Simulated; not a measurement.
## LDA, PBE, PBEsol and r²SCAN on YbO

```
CELL_PARAMETERS angstrom
0.00000 2.43000 2.43000
2.43000 0.00000 2.43000
2.43000 2.43000 0.00000
ATOMIC_POSITIONS crystal
Yb 0.00000 0.00000 0.00000
O 0.50000 0.50000 0.50000
```

Atom numbers follow the list: Yb1, O2.

The cell comes from COD entry 9008772, which wasn't checked; take it as a given geometry.

Semilocal functionals without a Hubbard term describe localised f shells poorly; where the shell is localised, the real material differs.

Spin–orbit coupling is left out, though it moves levels of the heavy atoms by tenths of an eV or more.

One fixed cell is solved with several functionals by LAPW (all electrons), scalar-relativistically. A positive pressure means that the functional wants a larger cell.

The runs use a Γ-centred 13×13×13 k mesh, Fermi–Dirac smearing of 0.05 eV, basis error target 0.25 meV/atom, no spin polarisation.

```json
{"setting": "PBE", "P (GPa)": "-2.61", "lowest level at Γ above −25 eV, from the valence-band top or, without a gap, the Fermi level (eV)": "-23.67"}
{"setting": "LDA", "P (GPa)": "-13.81", "lowest level at Γ above −25 eV, from the valence-band top or, without a gap, the Fermi level (eV)": "-23.56"}
{"setting": "PBEsol", "P (GPa)": "?", "lowest level at Γ above −25 eV, from the valence-band top or, without a gap, the Fermi level (eV)": "-23.60"}
{"setting": "r²SCAN", "P (GPa)": "?", "lowest level at Γ above −25 eV, from the valence-band top or, without a gap, the Fermi level (eV)": "-24.76"}
```

Q: Fill in "P (GPa)" for the row "r²SCAN".

A: -6.42.

Q: Give the missing entry: row "PBEsol", column "P (GPa)".

A: -8.89.

Time and hardware: 4 timed runs behind this (inputs of 2 atoms) took 47 to 52 s of wall time each, on one thread (processor not recorded). The program was a development build.
